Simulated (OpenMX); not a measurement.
# WC (Qusongite) (P-6m2) in OpenMX: a series of runs

Runs on WC (Qusongite). Level: PBE. Tasks: single point.

All numbers are computed with OpenMX 3.8.5; they aren't measurements. Logs are shortened: lines on timing, memory, paths and dates and some standing lists are left out, and cuts for length are marked.

**1. The structure**

It takes space group P-6m2 (No. 187, hexagonal). The conventional cell has a = 2.907 Å, b = 2.907 Å, c = 2.837 Å, α = 90.00°, β = 90.00°, γ = 120.00°. W (site symmetry -6m2) has 6 C at 2.20 Å as nearest neighbours. Around C (site symmetry -6m2) lie 6 W at 2.20 Å.

**2. Single point, PBE**

Input file WC.dat:

```
System.CurrrentDirectory             ./
System.Name                          WC
DATA.PATH                            ./DFT_DATA13
level.of.stdout                      1
level.of.fileout                     0
Species.Number                       2
<Definition.of.Atomic.Species
  W   W7.0-s3p2d2            W_PBE13
  C   C6.0-s2p2              C_PBE13
Definition.of.Atomic.Species>

Atoms.Number                         2
Atoms.SpeciesAndCoordinates.Unit     FRAC
<Atoms.SpeciesAndCoordinates
    1  W     0.0000000000    0.0000000000    0.0000000000   6.000  6.000
    2  C     0.6666666667    0.3333333333    0.5000000000   2.000  2.000
Atoms.SpeciesAndCoordinates>

Atoms.UnitVectors.Unit               Ang
<Atoms.UnitVectors
     2.9065000000    0.0000000000    0.0000000000
    -1.4532500000    2.5171028361    0.0000000000
     0.0000000000    0.0000000000    2.8366000000
Atoms.UnitVectors>

scf.XcType                           GGA-PBE
scf.SpinPolarization                 off
scf.ElectronicTemperature            580.226
scf.energycutoff                     560.0
scf.maxIter                          100
scf.EigenvalueSolver                 band
scf.Kgrid                            7 7 7
scf.Mixing.Type                      rmm-diisk
scf.Init.Mixing.Weight               0.05
scf.Min.Mixing.Weight                0.001
scf.Max.Mixing.Weight                0.3
scf.Mixing.History                   25
scf.Mixing.StartPulay                8
scf.criterion                        1.0e-8
scf.stress.tensor                    on
MD.Type                              nomd
```

Potentials or basis: OpenMX 2013 PBE set, W7.0-s3p2d2, C6.0-s2p2, grid cutoff 560 Ry.

On the command line:

```sh
> openmx WC.dat -nt 1 > WC.std
```

WC.out:

```text
Required cutoff energy (Ryd) for 3D-grids = 560.0000
      Used cutoff energy (Ryd) for 3D-grids = 565.3341, 565.3341, 549.5736
  Num. of grids of a-, b-, and c-axes = 36, 36, 40

  Num.Grid1.    36
  Num.Grid2.    36
  Num.Grid3.    40

  Cell_Volume =    140.044446733288 (Bohr^3)
  GridVol     =      0.002701474667 (Bohr^3)
  Cell vectors (bohr) of the grid cell (gtv)
    gtv_a =  0.152569127383,  0.000000000000,  0.000000000000
    gtv_b = -0.076284563692,  0.132128740147,  0.000000000000
    gtv_c =  0.000000000000,  0.000000000000,  0.134009918480
    |gtv_a| =  0.152569127383
    |gtv_b| =  0.152569127383
    |gtv_c| =  0.134009918480

***********************************************************

***********************************************************
                  SCF history at MD= 1
***********************************************************

   SCF=   1  NormRD=  1.000000000000  Uele= -13.156549891965
   SCF=   2  NormRD=  1.736863829312  Uele= -13.170403227138
   SCF=   3  NormRD=  1.699156528617  Uele= -13.173930074614
   SCF=   4  NormRD=  0.917625261824  Uele= -13.258974100401
   SCF=   5  NormRD=  0.591001127647  Uele= -13.347970870132
   SCF=   6  NormRD=  0.390234625454  Uele= -13.403809601761
   SCF=   7  NormRD=  0.260507710817  Uele= -13.437012843945
   SCF=   8  NormRD=  0.175618066276  Uele= -13.456684176739
   SCF=   9  NormRD=  0.014119789424  Uele= -13.488041348276
   SCF=  10  NormRD=  0.000454172600  Uele= -13.484722015015
   SCF=  11  NormRD=  0.000492561383  Uele= -13.484717043777
   SCF=  12  NormRD=  0.000084190779  Uele= -13.484758488306
   SCF=  13  NormRD=  0.000001392659  Uele= -13.484743776795
   SCF=  14  NormRD=  0.000000125638  Uele= -13.484743604847
   SCF=  15  NormRD=  0.000000018159  Uele= -13.484743604947

***********************************************************
        Total energy (Hartree) at MD = 1
***********************************************************

  Uele.        -13.484743604947

  Ukin.         22.058807678864
  UH0.        -981.306136786598
  UH1.           0.023100709107
  Una.         -22.899511244353
  Unl.          -0.835631770286
  Uxc0.         -8.701573351877
  Uxc1.         -8.701573351877
  Ucore.       940.593757516762
  Uhub.          0.000000000000
  Ucs.           0.000000000000
  Uzs.           0.000000000000
  Uzo.           0.000000000000
  Uef.           0.000000000000
[... 79 lines left out ...]
   k1=   0.00000 k2=  -0.00000 k3=   0.00000

    1   -1.58332078456231  -1.58332078456231
    2   -1.57713124696272  -1.57713124696272
    3   -1.57709001129414  -1.57709001129414
    4   -0.73706888745407  -0.73706888745407
    5   -0.36178496090374  -0.36178496090374
    6   -0.32645300190914  -0.32645300190914
    7   -0.32604919997246  -0.32604919997246
    8   -0.19762189119897  -0.19762189119897
    9   -0.08531648473550  -0.08531648473550
   10   -0.08527533271476  -0.08527533271476
   11    0.01197461291055   0.01197461291055
   12    0.01224154146163   0.01224154146163
   13    0.10320077101189   0.10320077101189
   14    0.65723978644302   0.65723978644302
   15    0.65726677777990   0.65726677777990
   [... 12 higher levels ...]

***********************************************************
                   Mulliken populations
***********************************************************

  Total spin moment (muB)   0.000000000

                    Up spin      Down spin     Sum           Diff
      1    W      5.940500965  5.940500965  11.881001930   0.000000000
      2    C      2.059499035  2.059499035   4.118998070   0.000000000

 Sum of MulP: up   =     8.00000 down          =     8.00000
              total=    16.00000 ideal(neutral)=    16.00000

  Decomposed Mulliken populations

    1    W          Up spin      Down spin     Sum           Diff
            multiple
  s           0    0.296066638  0.296066638   0.592133275   0.000000000
   sum over m      0.296066638  0.296066638   0.592133275   0.000000000
  s           1    0.012824724  0.012824724   0.025649448   0.000000000
   sum over m      0.012824724  0.012824724   0.025649448   0.000000000
  s           2   -0.001226334 -0.001226334  -0.002452667   0.000000000
   sum over m     -0.001226334 -0.001226334  -0.002452667   0.000000000
   sum over m+mul  0.307665028  0.307665028   0.615330056   0.000000000
  px          0    0.999453690  0.999453690   1.998907380   0.000000000
  py          0    0.999460139  0.999460139   1.998920278   0.000000000
  pz          0    1.000339665  1.000339665   2.000679331   0.000000000
   sum over m      2.999253494  2.999253494   5.998506988   0.000000000
  px          1    0.126487041  0.126487041   0.252974082   0.000000000
  py          1    0.126535521  0.126535521   0.253071041   0.000000000
  pz          1    0.129516126  0.129516126   0.259032251   0.000000000
   sum over m      0.382538687  0.382538687   0.765077374   0.000000000
   sum over m+mul  3.381792181  3.381792181   6.763584362   0.000000000
  d3z^2-r^2   0    0.499626339  0.499626339   0.999252678   0.000000000
  dx^2-y^2    0    0.474749566  0.474749566   0.949499132   0.000000000
  dxy         0    0.475666983  0.475666983   0.951333965   0.000000000
  dxz         0    0.419372384  0.419372384   0.838744769   0.000000000
  dyz         0    0.419337838  0.419337838   0.838675676   0.000000000
   sum over m      2.288753110  2.288753110   4.577506220   0.000000000
  d3z^2-r^2   1   -0.024587789 -0.024587789  -0.049175578   0.000000000
  dx^2-y^2    1   -0.010066793 -0.010066793  -0.020133585   0.000000000
  dxy         1   -0.009997409 -0.009997409  -0.019994819   0.000000000
  dxz         1    0.003467382  0.003467382   0.006934765   0.000000000
  dyz         1    0.003475254  0.003475254   0.006950508   0.000000000
   sum over m     -0.037709354 -0.037709354  -0.075418709   0.000000000
   sum over m+mul  2.251043756  2.251043756   4.502087512   0.000000000

    2    C          Up spin      Down spin     Sum           Diff
            multiple
  s           0    0.588330507  0.588330507   1.176661014   0.000000000
   sum over m      0.588330507  0.588330507   1.176661014   0.000000000
  s           1   -0.006462686 -0.006462686  -0.012925371   0.000000000
   sum over m     -0.006462686 -0.006462686  -0.012925371   0.000000000
   sum over m+mul  0.581867821  0.581867821   1.163735642   0.000000000
  px          0    0.502625545  0.502625545   1.005251089   0.000000000
  py          0    0.502728357  0.502728357   1.005456715   0.000000000
  pz          0    0.514605518  0.514605518   1.029211037   0.000000000
   sum over m      1.519959420  1.519959420   3.039918841   0.000000000
  px          1   -0.013777147 -0.013777147  -0.027554294   0.000000000
  py          1   -0.013782108 -0.013782108  -0.027564216   0.000000000
  pz          1   -0.014768952 -0.014768952  -0.029537904   0.000000000
   sum over m     -0.042328207 -0.042328207  -0.084656413   0.000000000
   sum over m+mul  1.477631214  1.477631214   2.955262428   0.000000000

***********************************************************
       xyz-coordinates (Ang) and forces (Hartree/Bohr)
***********************************************************

<coordinates.forces
  2
    1     W     0.00000   0.00000   0.00000   0.000054245767  0.000790190849  0.000000002398
    2     C     1.45325   0.83903   1.41830  -0.000054248256 -0.000790190258 -0.000000002398
coordinates.forces>

***********************************************************
       Fractional coordinates of the final structure
***********************************************************

     1      W     0.00000000000000   0.00000000000000   0.00000000000000
     2      C     0.66666666670000   0.33333333330000   0.50000000000000
```

Wall time 68 s (1 thread of Arm Neoverse V2, shared host); peak memory 0.89 GiB.

What came out:

```yaml
Free_energy: -1626.3939 eV
Pressure: 11.7 GPa
Largest_force: 0.041 eV/Å
Band_gap_on_the_k_mesh: none (metal or under the smearing width)
Mulliken_charges: W +0.12; C -0.12 e
```

Forces on the atoms (eV/Å):
```
W    0.003  0.041  0.000
C   -0.003 -0.041  0.000
```

Levels at points of the mesh, in eV from the Fermi level:
```tsv
k point	band 5	band 6	band 7	band 8	band 9	band 10	band 11	band 12
(0.00, 0.00, 0.00)	-4.52	-3.55	-3.54	-0.05	3.01	3.01	5.66	5.66
```

Caveat: Mulliken charges move with the basis; the basis of atomic orbitals isn't converged, which shifts pressures, moduli and gaps.

**3. Single point, PBE (atom 1 moved by [0.0358, 0.0, 0.0349] A)**

WC.dat, as its differences from that of step 2:

```diff
@@ -14,3 +14,3 @@
 <Atoms.SpeciesAndCoordinates
-    1  W     0.0000000000    0.0000000000    0.0000000000   6.000  6.000
+    1  W     0.0123113721    0.0000000000    0.0123113721   6.000  6.000
     2  C     0.6666666667    0.3333333333    0.5000000000   2.000  2.000
@@ -39,3 +39,3 @@
 scf.criterion                        1.0e-8
-scf.stress.tensor                    on
 MD.Type                              nomd
+scf.fixed.grid                       0.000000000000 0.000000000000 0.000000000000
```

Potentials or basis: OpenMX 2013 PBE set, W7.0-s3p2d2, C6.0-s2p2, grid cutoff 560 Ry.

On the command line:

```sh
> openmx WC.dat -nt 1 > WC.std
```

WC.out:

```text
Required cutoff energy (Ryd) for 3D-grids = 560.0000
      Used cutoff energy (Ryd) for 3D-grids = 565.3341, 565.3341, 549.5736
  Num. of grids of a-, b-, and c-axes = 36, 36, 40

  Num.Grid1.    36
  Num.Grid2.    36
  Num.Grid3.    40

  Cell_Volume =    140.044446733288 (Bohr^3)
  GridVol     =      0.002701474667 (Bohr^3)
  Cell vectors (bohr) of the grid cell (gtv)
    gtv_a =  0.152569127383,  0.000000000000,  0.000000000000
    gtv_b = -0.076284563692,  0.132128740147,  0.000000000000
    gtv_c =  0.000000000000,  0.000000000000,  0.134009918480
    |gtv_a| =  0.152569127383
    |gtv_b| =  0.152569127383
    |gtv_c| =  0.134009918480

***********************************************************

***********************************************************
                  SCF history at MD= 1
***********************************************************

   SCF=   1  NormRD=  1.000000000000  Uele= -13.158217711799
   SCF=   2  NormRD=  1.735804409869  Uele= -13.171927778686
   SCF=   3  NormRD=  1.697883667017  Uele= -13.175436292393
   SCF=   4  NormRD=  0.920633229878  Uele= -13.259575046732
   SCF=   5  NormRD=  0.592297196167  Uele= -13.348112643816
[... 160 lines left out ...]
   sum over m      0.382408446  0.382408446   0.764816893   0.000000000
   sum over m+mul  3.381791389  3.381791389   6.763582777   0.000000000
  d3z^2-r^2   0    0.499417468  0.499417468   0.998834937   0.000000000
  dx^2-y^2    0    0.474615070  0.474615070   0.949230140   0.000000000
  dxy         0    0.475727761  0.475727761   0.951455522   0.000000000
  dxz         0    0.420182262  0.420182262   0.840364525   0.000000000
  dyz         0    0.419753426  0.419753426   0.839506852   0.000000000
   sum over m      2.289695988  2.289695988   4.579391976   0.000000000
  d3z^2-r^2   1   -0.024557966 -0.024557966  -0.049115932   0.000000000
  dx^2-y^2    1   -0.010091971 -0.010091971  -0.020183942   0.000000000
  dxy         1   -0.009995810 -0.009995810  -0.019991619   0.000000000
  dxz         1    0.003459943  0.003459943   0.006919886   0.000000000
  dyz         1    0.003476088  0.003476088   0.006952175   0.000000000
   sum over m     -0.037709716 -0.037709716  -0.075419432   0.000000000
   sum over m+mul  2.251986272  2.251986272   4.503972544   0.000000000

    2    C          Up spin      Down spin     Sum           Diff
            multiple
  s           0    0.588133068  0.588133068   1.176266137   0.000000000
   sum over m      0.588133068  0.588133068   1.176266137   0.000000000
  s           1   -0.006354590 -0.006354590  -0.012709180   0.000000000
   sum over m     -0.006354590 -0.006354590  -0.012709180   0.000000000
   sum over m+mul  0.581778478  0.581778478   1.163556956   0.000000000
  px          0    0.502303797  0.502303797   1.004607594   0.000000000
  py          0    0.502588582  0.502588582   1.005177164   0.000000000
  pz          0    0.514079476  0.514079476   1.028158951   0.000000000
   sum over m      1.518971855  1.518971855   3.037943710   0.000000000
  px          1   -0.013679084 -0.013679084  -0.027358167   0.000000000
  py          1   -0.013695212 -0.013695212  -0.027390424   0.000000000
  pz          1   -0.014697380 -0.014697380  -0.029394761   0.000000000
   sum over m     -0.042071676 -0.042071676  -0.084143352   0.000000000
   sum over m+mul  1.476900179  1.476900179   2.953800358   0.000000000

***********************************************************
       xyz-coordinates (Ang) and forces (Hartree/Bohr)
***********************************************************

<coordinates.forces
  2
    1     W     0.03578   0.00000   0.03492  -0.011900132426  0.000462623633 -0.010872148801
    2     C     1.45325   0.83903   1.41830   0.011915617417 -0.000462947758  0.010866552386
coordinates.forces>

***********************************************************
       Fractional coordinates of the final structure
***********************************************************

     1      W     0.01231137210000   0.00000000000000   0.01231137210000
     2      C     0.66666666670000   0.33333333330000   0.50000000000000
```

Wall time 62 s (1 thread of Arm Neoverse V2, shared host); peak memory 0.89 GiB.

What came out:

```yaml
Free_energy: -1626.3732 eV
Largest_force: 0.830 eV/Å
Band_gap_on_the_k_mesh: none (metal or under the smearing width)
Mulliken_charges: W +0.12; C -0.12 e
```

Forces in eV/Å, atoms in the order of the input:
```
W   -0.612  0.024 -0.559
C    0.613 -0.024  0.559
```

Levels at points of the mesh, in eV from the Fermi level:
| k point | band 4 | band 5 | band 6 | band 7 | band 8 | band 9 | band 10 | band 11 | band 12 | band 13 |
| --- | --- | --- | --- | --- | --- | --- | --- | --- | --- | --- |
| (0.00, 0.00, 0.00) | -14.73 | -4.54 | -3.60 | -3.50 | -0.03 | 2.97 | 3.04 | 5.47 | 5.84 | 8.16 |

Caveat: Mulliken charges move with the basis; the basis of atomic orbitals isn't converged, which shifts pressures, moduli and gaps. Spin-orbit coupling is left out, which matters for the levels of W.
